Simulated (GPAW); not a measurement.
## GeSe in GPAW: convergence with response cutoff (eV)

Input of the first run (response cutoff (eV) 10); the others differ in this setting and in those tied to it:

The input run.py:

```python
import numpy as np
from ase import Atoms
from ase.dft.bandgap import bandgap
from ase.io import write
from gpaw import GPAW, PW
from gpaw.response.df import DielectricFunction

atoms = Atoms(['Se', 'Se', 'Se', 'Se', 'Ge', 'Ge', 'Ge', 'Ge'],
              cell=[[10.6441713128, 0.0, 0.0],
                    [0.0, 3.7683720496, 0.0],
                    [0.0, 0.0, 4.3208035542]],
              scaled_positions=[[0.148, 0.25, 0.503],
                                [0.648, 0.25, 0.997],
                                [0.352, 0.75, 0.003],
                                [0.852, 0.75, 0.497],
                                [0.879, 0.25, 0.106],
                                [0.379, 0.25, 0.394],
                                [0.621, 0.75, 0.606],
                                [0.121, 0.75, 0.894]],
              pbc=True)

calc = GPAW(mode=PW(400),
            xc='PBE',
            kpts={'size': (2, 6, 5), 'gamma': True},
            occupations={'name': 'fermi-dirac', 'width': 0.001},
            nbands=37,
            convergence={'density': 1e-06},
            maxiter=150,
            txt='gpaw.txt')
atoms.calc = calc
energy = atoms.get_potential_energy()
calc.write('gs.gpw')
write('result.traj', atoms)
print(f'Energy: {energy:.6f} eV')
print('Fermi level:', round(calc.get_fermi_level(), 4), 'eV')
print(f'Gap: {bandgap(calc)[0]:.4f} eV, direct: {bandgap(calc, direct=True)[0]:.4f} eV')

for size in [(2, 4, 3)]:
    name = 'x'.join(str(n) for n in size)
    dense = calc.fixed_density(kpts={'size': size, 'gamma': True},
                               nbands=122, convergence={'bands': 116, 'eigenstates': 1e-7},
                               update_fermi_level=True, txt=f'dense-{name}.txt')
    dense.write(f'{name}.gpw', mode='all')
    df = DielectricFunction(f'{name}.gpw', frequencies=np.array([0.0]), hilbert=False, eta=0.001,
                            ecut=10, nbands=116, intraband=False, txt=f'df-{name}.txt')
    for xc in ['RPA']:
        for direction in ['x', 'y', 'z', [0, 1, 1], [1, 0, 1], [1, 1, 0]]:
            e0, e = df.get_macroscopic_dielectric_constant(xc=xc, direction=direction)
            print(f'{name} {xc} {direction}: {e0:.4f} without, {e:.4f} with local fields')
```

Potentials or basis: GPAW PAW data sets (gpaw-data 1.2.1), pw.

The run is started by

```console
$ OMP_NUM_THREADS=1 python run.py
```

The cell isn't the ideal one: volume scaled by 0.96.

Hardware: 1 thread of Arm Neoverse V2, on a shared host.

```
response cutoff (eV)  dielectric constant  SCF cycles  CPU time (s)  peak memory (GiB)
                  10               23.658          13           270               0.51
                  20               22.647          13           270               0.51
                  30               22.437          13           270               0.52
                  50               21.806          13           270               0.52
                  80               21.478          13           260               0.54
                 120               21.429          13           270               0.58
                 160               21.423          13           270                0.6
```

Against the tightest run, the dielectric constant stays within 0.05 from 120 on. The tightest run that finished is the yardstick and may itself not be fully converged.

Caveat, for the tightest run too: the k mesh is coarse (spacing up to 0.48 Å⁻¹), so the values aren't converged; the gap is small at this level, which inflates the dielectric constant; the long-wavelength limit can be off by a per cent or two; an odd mesh through Γ misses points on the zone boundary, where band edges often lie.
